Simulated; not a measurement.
**Property card for CuTe**

The calculation used DFT PBEsol, scalar-relativistic, plane waves, PAW.

Cutoff 420 eV; k points 14×10×6 on the computed 4-atom cell (Γ-centred); Gaussian smearing, width 0.10 eV; no spin polarisation.

The structure is relaxed at this level of theory with its symmetry kept. Whether it is the stable form of this composition wasn't checked.

The structure is orthorhombic, space group Pmmn (No. 59). Conventional cell: a = 3.208 Å, b = 3.921 Å, c = 7.038 Å, α = 90.00°, β = 90.00°, γ = 90.00°. Cu (site symmetry mm2) is surrounded by 4 Te at 2.58 to 2.70 Å and 4 Cu at 2.58 Å. Te (site symmetry mm2) has 4 Cu at 2.58 to 2.70 Å as nearest neighbours.

| Property | Result |
| --- | --- |
| Volume per atom | 22.13 Å³ |
| Formation energy from the elements' standard states (uncorrected) | -0.050 eV/atom |
| Kohn–Sham band gap | none (metal) |
| Density of states at the Fermi level | 1.43 states/eV per cell |
| Löwdin character within 0.5 eV of the Fermi level | Te 5p 72 %, Cu 3d 21 % |
| Bader charges (e) | Cu (2 in the cell) 0.09, Te (2 in the cell) -0.09 |

Spin-orbit coupling is left out, which matters for the bands of heavy elements. Each cell of CuTe holds layers, and where no dispersion correction was added their binding is poorly described.

Cost: 8 of the runs behind this needed 1.9 s to 6.6 min of wall time each (median 4.1 min), on 1 to 4 threads of Arm Neoverse V1 (where recorded). Among them: PBEsol single point, 3.2 min on one thread; PBEsol cell relaxation, 6.6 min on one thread. Each time covers all that its run computed. Some hosts were shared with other jobs. The program was a development build.
